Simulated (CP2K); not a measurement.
The system is TaS2.

```xyz
3
Lattice="6.6153 0.0000 0.0000 5.7733 3.2297 0.0000 5.7733 1.5051 2.8575" Properties=species:S:1:pos:R:3 pbc="T T T"
Ta    3.0285    0.7895    0.4765
S     7.5998    1.9812    1.1957
S    10.5667    2.7547    1.6625
```

Measurements of this composition are mostly on another form, of space group No. 194.

Base run:

```yaml
Program: CP2K 2026.2
Functional: rev-vdW-DF2
Potentials_or_basis: POTENTIAL_UZH Ta GTH-PBE-q13, S GTH-PBE-q6; TZVP-MOLOPT-PBE-GTH basis
Density_cutoff: 9184 eV
k_mesh: 9 × 9 × 9
Occupations: fermi-dirac, width 0.05 eV
Spin: no spin polarisation
```

Its results: band gap on the k mesh none (metal or under the smearing width); pressure -0.4 GPa; largest force 0.289 eV/Å.

Q: The run is repeated on the same cell with these changes: functional from rev-vdW-DF2 to BEEF-vdW. What comes out?

A: Band gap on the k mesh none (metal or under the smearing width); pressure 1.0 GPa; largest force 0.196 eV/Å.

Caveats: the potentials were made for another functional, which shifts forces and pressure; the basis of atomic orbitals isn't converged, which shifts pressures, moduli and gaps.

Wall-clock times with 3 atoms in the input: rev-vdW-DF2 single point, 1.7 min; BEEF-vdW single point, 1.8 min. They ran on one thread of Arm Neoverse V2. Launch command: `OMP_NUM_THREADS=1 cp2k.psmp -i tas2_scf.inp -o tas2_scf.out`. This isn't a like-for-like benchmark. The hosts were shared, so the times are rough.
